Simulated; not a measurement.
The computed numbers are results of PBE+U (U_eff = 6.2 eV on X's open shell), scalar-relativistic (collinear spin) in a plane-wave PAW code at 420 eV, Γ-centred 12×12×6 mesh, 0.05 eV Gaussian smearing. The datasets are the program's generated set soft_2.

The calculation on NaXO2, where X is one element, gave:

| Property | Result |
| --- | --- |
| Space group | C2/m (No. 12) |
| Conventional cell | a = 5.440 Å, b = 2.919 Å, c = 5.666 Å, α = 90.00°, β = 111.03°, γ = 90.00° |
| Volume | 10.50 Å³/atom |
| Band gap | zero (metallic) |
| Density of states at the Fermi level | about 0.02 states/(eV·atom) (so small a value isn't resolved on this mesh) |
| Magnetic state | ferromagnetic |
| Site spin moments | X 1.25; O -0.14 μB |
| Spin moment of the cell | 1.00 μB |
| Bader charges | Na 0.85; X 1.32; O -1.08 e |
| Bulk modulus (Birch–Murnaghan) | 93 GPa |
| Pressure derivative B0′ | 5.3 |

Sites: Na on 2d, X on 2a, O on 4i.

Problem. Which element is X?
A. Ni
B. Zn
C. Fe
D. Co

Solution. A. X is Ni, so the compound is NaNiO2.

The chain of runs began from a cell as deposited in COD, expanded in volume.

Open d and f shells can converge to several self-consistent states; this is the one that the run reached. Site moments are of spin, integrated over atomic spheres. The relaxed cell is 5 % larger in volume than the cell of this structure in the Crystallography Open Database (9.98 Å³/atom, 1954).

Run times: 8 of the runs behind this (inputs of 4 atoms) needed 27 to 60 s of wall time each (median 43 s), on 4 threads of Intel Xeon Platinum 8488C (Sapphire Rapids). Launch command: `dft run input.yaml --threads 4 --pin off --max-ram 7168MiB --backend cpu --events-out ev --progress --plain --runs-dir out`. The hosts were shared, and the program was a development build.
